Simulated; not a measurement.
# AlN: from supercell energies to defect levels (N vacancy)

All numbers below come from an electronic-structure code, DFT PBE, scalar-relativistic, plane waves, PAW. Run with 420 eV cutoff, 2×2×2 k-mesh, Gaussian smearing of 0.01 eV, collinear spin in charge 0, +2 alone.

Host crystal, relaxed:

```
Al N
1.0
     0.00000    2.20159    2.20159
     2.20159    0.00000    2.20159
     2.20159    2.20159    0.00000
Al N
1 1
Cartesian
  0.0000 0.0000 0.0000
  3.3024 3.3024 3.3024
```

The N vacancy was set at (0.750, 0.750, 0.750) of the host cell, in a supercell of 32 sites (341 Å³), relaxed at fixed cell in each charge q. The host's Kohn–Sham gap is 3.31 eV and its static dielectric constant 8.7 (mean). For each charge: the supercell's free energy over the neutral one with q electrons exchanged at the valence band top, F(q) − F(0) + qE_v; the image-charge term; and the term that aligns the potential far from the defect with the host's.

```csv
q,F(q) − F(0) + qE_v (eV),image charge (eV),alignment (eV)
+2,-4.107,1.374,-0.737
+1,-3.276,0.344,-0.286
0,0.000,0.000,0.000
```

Add the terms and find the levels between neighbouring charges, ε(q/q′) = [A(q′) − A(q)]/(q − q′), with and without the two corrections.

A(q): -3.470 eV for +2, -3.219 eV for +1, 0.000 eV for 0.
```tsv
level	corrected (eV over E_v)	uncorrected (eV)
(+2/+1)	0.25	0.83
(+1/0)	3.22	3.28
```

As a check, a point charge in a simple cubic cell of this volume has q²αe²/(2εL) = 0.338 q² eV (e² = 14.40 eV Å, α = 2.837, L = 6.99 Å); the shape of the real cell can change it somewhat. The term grows as q², so it pushes donor levels down and acceptor levels up. The program doubts the alignment for q = +2, +1, so levels beside it are uncertain by about that term.

Which of these charges is lowest with the Fermi level at the valence band top, at mid-gap and at the conduction band bottom?

The line A(q) + qE_F that lies lowest gives the charge: +2 at E_F = 0.00 eV, +1 at E_F = 1.66 eV, 0 at E_F = 3.31 eV. In charge 0 the cell has partly filled levels, from a carrier spread over the host's bands, a defect level that the small cell broadens into a band, or a degenerate defect level that the symmetric start can't split, so the levels beside it are doubtful. Without the alignment that the program doubts, the level (+2/+1) would lie at -0.20 eV, outside the gap, so these runs don't decide whether the defect changes charge there. Charges beyond those computed could lie lower near the band edges.

The neutral defect forms at 5.49 eV with atoms taken from and returned to the elements. What are the formation energies at those three Fermi levels, and what share of sites would hold the defect at 1200 K with E_F at mid-gap, if the host still stood at that temperature?

E_f = E_f(0) + A(q) + qE_F = 2.02, 3.93, 5.49 eV. In the dilute limit the share is exp(−E_f/k_BT) = exp(−3.926/0.1034) = 3.2×10⁻¹⁷, leaving out degeneracy and vibrational entropy. This is the N-rich limit; a poorer supply of N lowers E_f, in a binary host by up to its heat of formation per N atom. The small cell and the narrow Kohn–Sham gap leave errors of tenths of an eV or more, which change the share by orders of magnitude.

This zinc-blende form isn't the usual stable structure of the compound.

Cost: 4 runs of about 2.6 core-minutes in all, on Arm Neoverse V2 (shared hosts).